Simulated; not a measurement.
## BaO: convergence with n extra bands

BaO:

```
CELL_PARAMETERS angstrom
0.00000 2.75000 2.75000
2.75000 0.00000 2.75000
2.75000 2.75000 0.00000
ATOMIC_POSITIONS crystal
Ba 0.00000 0.00000 0.00000
O 0.50000 0.50000 0.50000
```

| Property | Result |
| --- | --- |
| Program | unnamed code |
| Task | convergence study |
| Functional | r2SCAN |
| Potentials or basis | built-in PAW |
| Cutoff | 500 eV (not typed: the program's choice for these potentials) |
| k mesh | 7 × 7 × 7 |
| Occupations | methfessel-paxton, width 0.1 eV |
| Spin | no spin polarisation |

These are the settings of the first run; the series varies n extra bands, with any setting tied to it.

Hardware: 2 threads of Arm Neoverse V2, on a shared host.

```tsv
n extra bands	energy less the tightest run, at zero smearing (meV/atom)	SCF cycles	CPU time (s)	peak memory (GiB)
1	0.00	7	1.9	0.39
2	0.00	7	2	0.39
4	0.00	7	2.1	0.39
8	0.00	7	2.5	0.4
16	0.00	7	2.6	0.4
32	0.00	7	3.3	0.41
```

Against the tightest run, the energy stays within 1 meV/atom from 1 on. The tightest run that finished is the yardstick and may itself not be fully converged.
